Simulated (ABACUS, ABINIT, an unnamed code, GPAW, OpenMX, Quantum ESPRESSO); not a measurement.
## TaF3: programs and potentials compared

```
Ta F
1.0
     3.90120    0.00000    0.00000
     0.00000    3.90120    0.00000
     0.00000    0.00000    3.90120
Ta F
1 3
Direct
  0.98840 0.99287 0.99852
  0.99815 0.98916 0.50636
  0.99607 0.50675 0.00910
  0.49141 0.98483 0.00771
```

Atoms were shifted at random by some hundredths of an Å from the given cell, which wasn't relaxed again for these runs.

Alike in all runs: task single point; functional PBE; k mesh 7 × 7 × 7; occupations fermi-dirac, width 0.05 eV; no spin polarisation; no spin-orbit coupling. Pressure is positive in compression and, in plane waves, holds the error of the finite cutoff, which the unnamed code's Pulay term estimates and takes out.

| program and potentials | plane-wave cutoff (eV) | notes | pressure (GPa) | largest force (eV/Å) | energy over the undisturbed cell (meV/atom) |
| --- | --- | --- | --- | --- | --- |
| Quantum ESPRESSO, SSSP 1.3 efficiency PBE | 748 | - | 26.49 | 2.365 | 21.06 |
| ABINIT, JTH PAW PBE v2.0 | 626 | - | 25.75 | 2.360 | 21.21 |
| GPAW, GPAW PAW data sets (gpaw-data 1.2.1) | 800 | - | 25.31 | 2.367 | 21.13 |
| ABACUS, PseudoDojo NC SR 0.4.1 PBE standard, plane waves | 1143 | - | 25.22 | 2.227 | 20.00 |
| unnamed code, unnamed-code PAW (earlier soft set) | 420 | Pulay term of +0.32 GPa included | 26.09 | 2.282 | 20.41 |
| OpenMX, OpenMX 2013 PBE set, Ta7.0-s3p2d2f1, F6.0-s2p2d1, grid cutoff 400 Ry | - | atomic basis | 23.99 | 2.300 | 21.93 |

Force on atom 1 (Ta), eV/Å:

```json
{"program and potentials": "Quantum ESPRESSO, SSSP 1.3 efficiency PBE", "x": "0.606", "y": "1.867", "z": "1.318"}
{"program and potentials": "ABINIT, JTH PAW PBE v2.0", "x": "0.612", "y": "1.857", "z": "1.322"}
{"program and potentials": "GPAW, GPAW PAW data sets (gpaw-data 1.2.1)", "x": "0.605", "y": "1.871", "z": "1.318"}
{"program and potentials": "ABACUS, PseudoDojo NC SR 0.4.1 PBE standard, plane waves", "x": "0.585", "y": "1.742", "z": "1.257"}
{"program and potentials": "unnamed code, unnamed-code PAW (earlier soft set)", "x": "0.592", "y": "1.795", "z": "1.280"}
{"program and potentials": "OpenMX, OpenMX 2013 PBE set, Ta7.0-s3p2d2f1, F6.0-s2p2d1, grid cutoff 400 Ry", "x": "0.660", "y": "1.738", "z": "1.354"}
```

The pressure spans 23.99 (OpenMX, OpenMX 2013 PBE set, Ta7.0-s3p2d2f1, F6.0-s2p2d1, grid cutoff 400 Ry) to 26.49 GPa (Quantum ESPRESSO, SSSP 1.3 efficiency PBE). The cell lies far from this level's equilibrium. Rows in atomic bases carry the error of their basis and grid, which can be large.

The functional is the same throughout but for its coding, so the spread measures potentials, basis and numerics; runs on potential files found faulty are left out.

All six runs find the cell strongly compressed and agree on how the lattice responds to the disturbance. The force on Ta is largest along y, then z, then x, the same order as its offset between opposite fluorines, and it points towards the more distant fluorine each time. This is a restoring force, governed by short-range Ta-F repulsion. Trivalent Ta keeps two d electrons in Ta-F π-antibonding t2g states, which weakens the drive to off-centring familiar from d0 cations.

The same filling makes Ta(III) larger than Ta(V), so the compression suggests that the given cell edge may belong to an oxyfluoride, a known difficulty with reported ReO3-type TaF3.

Among the plane-wave and PAW runs, ABACUS and the unnamed code give both the smallest forces and the lowest distortion energies, probably through their potentials. OpenMX breaks this pairing, with a moderate force but the highest energy. The energy cost of one mixed displacement doesn't exclude a soft octahedral tilt, which compression often favours in this structure type.

Wall-clock times with 4 atoms in the input: PBE single point in the unnamed code, 15 s on one thread. The hosts were shared with other jobs. The unnamed code was a development build. The version of Quantum ESPRESSO was 7.5.
